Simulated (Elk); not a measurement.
# InRh (Pm-3m) in Elk: further runs, part 2 of 2

Elk 11.2.3 (patched build). Earlier steps stand in the parts before.

## 3. Equation of state, RPBE, 15.67 Å³/atom (volume scaled by 0.96)

The input, run.py:

```python
from ase import Atoms
from dftd3.ase import DFTD3
from dftd4.ase import DFTD4
from ase.calculators.elk import ELK, ElkProfile

atoms = Atoms(['In', 'Rh'],
              cell=[[3.1528055158, 0.0000000000, 0.0000000000],
                    [0.0000000000, 3.1528055158, 0.0000000000],
                    [0.0000000000, 0.0000000000, 3.1528055158]],
              scaled_positions=[[0.5000000000, 0.5000000000, 0.5000000000],
                                [0.0000000000, 0.0000000000, 0.0000000000]],
              pbc=True)
params = {
    'tasks': [[0]],
    'xctype': [100, 117, 130],
    'ngridk': [6, 6, 6],
    'rgkmax': 10.0,
    'gmaxvr': 20.0,
    'lmaxapw': 10,
    'lmaxo': 8,
    'nrmtscf': 1.5,
    'nxlo': 2,
    'lorbcnd': True,
    'nempty': 8,
    'epspot': 1e-06,
    'epsengy': 1e-05,
    'maxscl': 120,
    'stype': 3,
    'swidth': 0.001837466,
    'tforce': True,
}
atoms.calc = ELK(profile=ElkProfile(command="elk", sppath="./"), directory=".", **params)
print("forces (eV/A)")
print(atoms.get_forces().round(5))
print("energy (eV)", atoms.get_potential_energy())
for name, calc in [('D3', DFTD3(method='rpbe', damping='d3zero')), ('D3(BJ)', DFTD3(method='rpbe', damping='d3bj')), ('D4', DFTD4(method='rpbe'))]:
    copy = atoms.copy()
    copy.calc = calc
    print("dispersion", name, "energy (eV)", copy.get_potential_energy())
print("Fermi level (eV)", atoms.calc.get_fermi_level())
```

The input, In.in:

```
 'In'                                       : spsymb
 'indium'                                   : spname
  -49.0000                                  : spzn
   209300.4102                              : spmass
  0.285714E-06    2.4500    54.7600    600    : rminsp, rmt, rmaxsp, nrmt
  16                                        : nstsp
   1   0   1   2.00000  T                   : nsp, lsp, ksp, occsp, spcore
   2   0   1   2.00000  T
   2   1   1   2.00000  T
   2   1   2   4.00000  T
   3   0   1   2.00000  T
   3   1   1   2.00000  T
   3   1   2   4.00000  T
   3   2   2   4.00000  T
   3   2   3   6.00000  T
   4   0   1   2.00000  T
   4   1   1   2.00000  F
   4   1   2   4.00000  F
   4   2   2   4.00000  F
   4   2   3   6.00000  F
   5   0   1   2.00000  F
   5   1   1   1.00000  F
   1                                        : apword
    0.1500   0  F                           : apwe0, apwdm, apwve
   0                                        : nlx
   5                                        : nlorb
   0   2                                    : lorbl, lorbord
    0.1500   0  F                           : lorbe0, lorbdm, lorbve
    0.1500   1  F
   1   2                                    : lorbl, lorbord
    0.1500   0  F                           : lorbe0, lorbdm, lorbve
    0.1500   1  F
   2   2                                    : lorbl, lorbord
    0.1500   0  F                           : lorbe0, lorbdm, lorbve
    0.1500   1  F
   1   2                                    : lorbl, lorbord
    0.1500   0  F                           : lorbe0, lorbdm, lorbve
   -2.7840   0  T
   2   2                                    : lorbl, lorbord
    0.1500   0  F                           : lorbe0, lorbdm, lorbve
   -0.6687   0  T
```

The input, Rh.in:

```
 'Rh'                                       : spsymb
 'rhodium'                                  : spname
  -45.0000                                  : spzn
   187585.2511                              : spmass
  0.298142E-06    2.4500    45.1320    600    : rminsp, rmt, rmaxsp, nrmt
  15                                        : nstsp
   1   0   1   2.00000  T                   : nsp, lsp, ksp, occsp, spcore
   2   0   1   2.00000  T
   2   1   1   2.00000  T
   2   1   2   4.00000  T
   3   0   1   2.00000  T
   3   1   1   2.00000  T
   3   1   2   4.00000  T
   3   2   2   4.00000  T
   3   2   3   6.00000  T
   4   0   1   2.00000  F
   4   1   1   2.00000  F
   4   1   2   4.00000  F
   4   2   2   4.00000  F
   4   2   3   4.00000  F
   5   0   1   1.00000  F
   1                                        : apword
    0.1500   0  F                           : apwe0, apwdm, apwve
   0                                        : nlx
   6                                        : nlorb
   0   2                                    : lorbl, lorbord
    0.1500   0  F                           : lorbe0, lorbdm, lorbve
    0.1500   1  F
   1   2                                    : lorbl, lorbord
    0.1500   0  F                           : lorbe0, lorbdm, lorbve
    0.1500   1  F
   2   2                                    : lorbl, lorbord
    0.1500   0  F                           : lorbe0, lorbdm, lorbve
    0.1500   1  F
   0   2                                    : lorbl, lorbord
    0.1500   0  F                           : lorbe0, lorbdm, lorbve
   -3.0301   0  T
   1   2                                    : lorbl, lorbord
    0.1500   0  F                           : lorbe0, lorbdm, lorbve
   -1.8089   0  T
   2   2                                    : lorbl, lorbord
    0.1500   0  F                           : lorbe0, lorbdm, lorbve
   -0.2190   0  T
```

Potentials or basis: APW+lo converged.

The run is started by

```
$ OMP_NUM_THREADS=2 python run.py
```

Wall time 32 s (2 threads of Intel Xeon Platinum 8488C (Sapphire Rapids), shared host); peak memory 0.16 GiB.

The run converged. Its results:

- Free energy: -290322.0634 eV
- Band gap on the k mesh: none (metal or under the smearing width)
- Density of states at the Fermi level: 0.99 states/eV per cell

Caveat: forces at this basis size can be off by some per cent; some core charge leaks from the spheres.

## 4. Equation of state, RPBE, 16.00 Å³/atom (volume scaled by 0.98)

run.py, as its differences from that of step 3:

```diff
@@ -6,5 +6,5 @@
 atoms = Atoms(['In', 'Rh'],
-              cell=[[3.1528055158, 0.0000000000, 0.0000000000],
-                    [0.0000000000, 3.1528055158, 0.0000000000],
-                    [0.0000000000, 0.0000000000, 3.1528055158]],
+              cell=[[3.1745496893, 0.0000000000, 0.0000000000],
+                    [0.0000000000, 3.1745496893, 0.0000000000],
+                    [0.0000000000, 0.0000000000, 3.1745496893]],
               scaled_positions=[[0.5000000000, 0.5000000000, 0.5000000000],
```

In.in is that of step 3.

Rh.in is that of step 3.

The run is started by

```
$ OMP_NUM_THREADS=2 python run.py
```

Wall time 29 s (2 threads of Intel Xeon Platinum 8488C (Sapphire Rapids), shared host); peak memory 0.16 GiB.

The run converged. Its results:

```yaml
Free_energy: -290322.1295 eV
Band_gap_on_the_k_mesh: none (metal or under the smearing width)
Density_of_states_at_the_Fermi_level: 1.07 states/eV per cell
```

Caveat: forces at this basis size can be off by some per cent; some core charge leaks from the spheres.

## 5. Equation of state, RPBE, 16.32 Å³/atom

run.py, as its differences from that of step 4:

```diff
@@ -6,5 +6,5 @@
 atoms = Atoms(['In', 'Rh'],
-              cell=[[3.1745496893, 0.0000000000, 0.0000000000],
-                    [0.0000000000, 3.1745496893, 0.0000000000],
-                    [0.0000000000, 0.0000000000, 3.1745496893]],
+              cell=[[3.1960000000, 0.0000000000, 0.0000000000],
+                    [0.0000000000, 3.1960000000, 0.0000000000],
+                    [0.0000000000, 0.0000000000, 3.1960000000]],
               scaled_positions=[[0.5000000000, 0.5000000000, 0.5000000000],
```

In.in is that of step 4.

Rh.in is that of step 4.

The run is started by

```
$ OMP_NUM_THREADS=2 python run.py
```

Wall time 30 s (2 threads of Intel Xeon Platinum 8488C (Sapphire Rapids), shared host); peak memory 0.16 GiB.

It converged, with:

| Item | Value |
| --- | --- |
| Free energy | -290322.1786 eV |
| Band gap on the k mesh | none (metal or under the smearing width) |
| Density of states at the Fermi level | 1.15 states/eV per cell |

Caveat: forces at this basis size can be off by some per cent; some core charge leaks from the spheres.

## 6. Equation of state, RPBE, 16.65 Å³/atom (volume scaled by 1.02)

run.py, as its differences from that of step 5:

```diff
@@ -6,5 +6,5 @@
 atoms = Atoms(['In', 'Rh'],
-              cell=[[3.1960000000, 0.0000000000, 0.0000000000],
-                    [0.0000000000, 3.1960000000, 0.0000000000],
-                    [0.0000000000, 0.0000000000, 3.1960000000]],
+              cell=[[3.2171661798, 0.0000000000, 0.0000000000],
+                    [0.0000000000, 3.2171661798, 0.0000000000],
+                    [0.0000000000, 0.0000000000, 3.2171661798]],
               scaled_positions=[[0.5000000000, 0.5000000000, 0.5000000000],
```

In.in is that of step 5.

Rh.in is that of step 5.

Potentials or basis: APW+lo converged.

The run is started by

```
$ OMP_NUM_THREADS=2 python run.py
```

Run time: 32 s. Hardware: 2 threads of Intel Xeon Platinum 8488C (Sapphire Rapids), shared host; peak memory 0.16 GiB.

Results (log left out):

| Property | Result |
| --- | --- |
| Free energy | -290322.2121 eV |
| Band gap on the k mesh | none (metal or under the smearing width) |
| Density of states at the Fermi level | 1.23 states/eV per cell |

Caveat: forces at this basis size can be off by some per cent; some core charge leaks from the spheres.

## 7. Equation of state, RPBE, 16.98 Å³/atom (volume scaled by 1.04)

run.py, as its differences from that of step 6:

```diff
@@ -6,5 +6,5 @@
 atoms = Atoms(['In', 'Rh'],
-              cell=[[3.2171661798, 0.0000000000, 0.0000000000],
-                    [0.0000000000, 3.2171661798, 0.0000000000],
-                    [0.0000000000, 0.0000000000, 3.2171661798]],
+              cell=[[3.2380574546, 0.0000000000, 0.0000000000],
+                    [0.0000000000, 3.2380574546, 0.0000000000],
+                    [0.0000000000, 0.0000000000, 3.2380574546]],
               scaled_positions=[[0.5000000000, 0.5000000000, 0.5000000000],
```

In.in is that of step 6.

Rh.in is that of step 6.

The run is started by

```
$ OMP_NUM_THREADS=2 python run.py
```

Run time: 32 s. Hardware: 2 threads of Intel Xeon Platinum 8488C (Sapphire Rapids), shared host; peak memory 0.16 GiB.

It converged, with:

```
Free energy                          : -290322.2320 eV
Band gap on the k mesh               : none (metal or under the smearing width)
Density of states at the Fermi level : 1.32 states/eV per cell
```

Caveat: forces at this basis size can be off by some per cent; some core charge leaks from the spheres.

## 8. Equation of state, RPBE, 17.30 Å³/atom (volume scaled by 1.06)

run.py, as its differences from that of step 7:

```diff
@@ -6,5 +6,5 @@
 atoms = Atoms(['In', 'Rh'],
-              cell=[[3.2380574546, 0.0000000000, 0.0000000000],
-                    [0.0000000000, 3.2380574546, 0.0000000000],
-                    [0.0000000000, 0.0000000000, 3.2380574546]],
+              cell=[[3.2586825805, 0.0000000000, 0.0000000000],
+                    [0.0000000000, 3.2586825805, 0.0000000000],
+                    [0.0000000000, 0.0000000000, 3.2586825805]],
               scaled_positions=[[0.5000000000, 0.5000000000, 0.5000000000],
```

In.in is that of step 7.

Rh.in is that of step 7.

The run is started by

```
$ OMP_NUM_THREADS=2 python run.py
```

Run time: 31 s. Hardware: 2 threads of Intel Xeon Platinum 8488C (Sapphire Rapids), shared host; peak memory 0.16 GiB.

The run converged. Its results:

| Item | Value |
| --- | --- |
| Free energy | -290322.2399 eV |
| Band gap on the k mesh | none (metal or under the smearing width) |
| Density of states at the Fermi level | 1.40 states/eV per cell |

Caveat: forces at this basis size can be off by some per cent; some core charge leaks from the spheres.

## 9. Equation of state, RPBE

run.py, as its differences from that of step 8:

```diff
@@ -6,5 +6,5 @@
 atoms = Atoms(['In', 'Rh'],
-              cell=[[3.2586825805, 0.0000000000, 0.0000000000],
-                    [0.0000000000, 3.2586825805, 0.0000000000],
-                    [0.0000000000, 0.0000000000, 3.2586825805]],
+              cell=[[3.1960000000, 0.0000000000, 0.0000000000],
+                    [0.0000000000, 3.1960000000, 0.0000000000],
+                    [0.0000000000, 0.0000000000, 3.1960000000]],
               scaled_positions=[[0.5000000000, 0.5000000000, 0.5000000000],
```

Potentials or basis: APW+lo converged.

The run is started by

```
$ OMP_NUM_THREADS=2 python run.py
```

standard output:

```text
volume (A^3/atom)  free energy (eV/atom)
15.34328  -145160.989060
15.66973  -145161.031715
15.99618  -145161.064765
16.32264  -145161.089299
16.64909  -145161.106043
16.97554  -145161.116000
17.30199  -145161.119972
```

output_name:

```text
standard output
```

Run time: 3.6 min. Hardware: 2 threads of Intel Xeon Platinum 8488C (Sapphire Rapids), shared host.

What came out:

| Item | Value |
| --- | --- |
| Equilibrium volume | 17.37 Å³/atom (rough: see the caveat) |
| Bulk modulus | 138 GPa (rough) |

Energy against volume, from the lowest point:
```csv
volume (Å³/atom),energy (meV/atom)
15.343,130.91
15.670,88.26
15.996,55.21
16.323,30.67
16.649,13.93
16.976,3.97
17.302,0.00
```

Caveat: the minimum lies near or beyond the end of the volumes run.
